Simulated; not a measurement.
## From a trial cell to the properties of ScGa₃ (AuCu3-type structure)

**What was measured.** A cell as deposited of cubic ScGa3 (space group Pm-3m), temperature not stated, from the Crystallography Open Database (1979), has a = 4.095 Å and 17.17 Å³/atom.

Level of theory: DFT, PBE, scalar-relativistic, no spin polarisation; plane waves to 420 eV with PAW datasets, 8×8×8 k-mesh, Gaussian smearing of 0.05 eV; PAW files: the program's generated set soft_2.

The start was a prototype's sites filled with these elements; the Crystallography Open Database holds the compound in this structure.

Starting cell, 1 % over the database's volume:

```
CELL_PARAMETERS angstrom
4.10861 0.00000 0.00000
0.00000 4.10861 0.00000
0.00000 0.00000 4.10861
ATOMIC_POSITIONS crystal
Sc 0.00000 0.00000 0.00000
Ga 0.00000 0.50000 0.50000
Ga 0.50000 0.50000 0.00000
Ga 0.50000 0.00000 0.50000
```

The first steps of the search for zero pressure:

| run | level | k-mesh | kind | V (Å³/atom) | P (GPa) | gap on the mesh (eV) |
| --- | --- | --- | --- | --- | --- | --- |
| 1 | PBE | 8×8×8 | fixed cell | 17.34 | 0.9 | metal |

Task: At which volume does PBE reach zero pressure?

Result: 17.53 Å³/atom, about 1.1 % over the start.

The steps that followed:

| run | level | k-mesh | kind | V (Å³/atom) | P (GPa) | E − E(final) (meV/atom) | gap on the mesh (eV) |
| --- | --- | --- | --- | --- | --- | --- | --- |
| 2 | PBE | 8×8×8 | fixed cell | 17.44 | 0.4 | 0.1 | metal |
| 3 | PBE | 8×8×8 | fixed cell | 17.53 | 0.0 | 0.0 | metal |

Cell and atoms are those of this level's equilibrium.

The final structure (symmetry read at 0.01 Å). It takes space group Pm-3m (No. 221, cubic). The conventional cell has a = 4.124 Å, b = 4.124 Å, c = 4.124 Å, α = 90.00°, β = 90.00°, γ = 90.00°. Around Sc (site symmetry m-3m) lie 12 Ga at 2.92 Å. Ga (site symmetry 4/mmm) is surrounded by 4 Sc at 2.92 Å and 8 Ga at 2.92 Å. (Shells end 15 % past the nearest neighbour.)

| atom | site | symmetry | x | y | z |
| --- | --- | --- | --- | --- | --- |
| Sc | 1a | m-3m | 0.0000 | 0.0000 | 0.0000 |
| Ga | 3c | 4/mm.m | 0.0000 | 0.5000 | 0.5000 |

- At the final geometry the gap, band path included, is zero (metallic).
- The equation of state gives B0 = 76 GPa.
- Against the elements' standard states, run alike and uncorrected, the formation energy is -0.50 eV/atom.

**Comparison.** The computed cell (4.124 Å, 17.53 Å³/atom) differs from the database's by +2.1 % in volume, about +0.7 % in length. PBE usually overestimates volumes by a few per cent. The static lattice also lacks zero-point motion and thermal expansion, roughly 0.9 to 2.3 % in volume at 300 K (room temperature assumed) by Grüneisen's rule, γ·3k_BT/(B0·V0) with γ of 1 to 2.5, so its own overestimate is larger than the figure.

Time and hardware: 11 of the runs behind this (PBE single point; inputs of 4 atoms) took 2.1 to 18 s of wall time each (median 2.2 s), on 2 threads of Arm Neoverse V1. Launch command: `dft run input.yaml --threads 2 --pin off --max-ram 2662MiB --backend cpu --events-out ev --progress --plain --runs-dir out`. The hosts were shared with other jobs. The program was a development build.
